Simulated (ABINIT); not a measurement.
A run of ABINIT 10.8.3 (patched build):

The input run.abi:

```
# Pseudopotentials
pp_dirpath "./"
pseudos "As.upf, Ga.upf"

# Structure
acell 7.5419064309 7.5419064175 12.4235768558
rprim
     1.0000000000     0.0000000000     0.0000000000
    -0.4999999996     0.8660254040     0.0000000000
     0.0000000000     0.0000000000     1.0000000000
ntypat 2
znucl 33 31
natom 4
typat 1 1 2 2
xred
     0.6666666700     0.3333333300     0.8739977200
     0.3333333300     0.6666666700     0.3739977200
     0.6666666700     0.3333333300     0.5000022800
     0.3333333300     0.6666666700     1.0000022800
chkprim 0
chksymtnons 0
tolsym 1.0e-6

# Plane-wave basis
ecut 38.0

# k points
kptopt 1
ngkpt 6 6 3
nshiftk 1
shiftk 0.0 0.0 0.0

# Exchange and correlation
ixc -116133

# Bands and occupations
nband 34
occopt 3
tsmear 0.05 eV

# SCF cycle
nstep 100
tolvrs 1.0e-10

# Output
iomode 3
prtwf 0
prtden 0
prteig 0
prtebands 0
enunit 2
```

Potentials or basis: PseudoDojo NC SR PBEsol v0.4.1 standard.

Run with:

```sh
$ abinit run.abi > log 2>&1
```

Hardware: 1 thread of Arm Neoverse V2, with other jobs on the host.

**Question.** How long does it take, and how much memory?

**Answer.** It took 2.4 min on 1 thread of Arm Neoverse V2, on a shared host, peak memory 0.14 GiB. Counts: scf iterations 15, k points 14, bands 34, plane waves 6898.
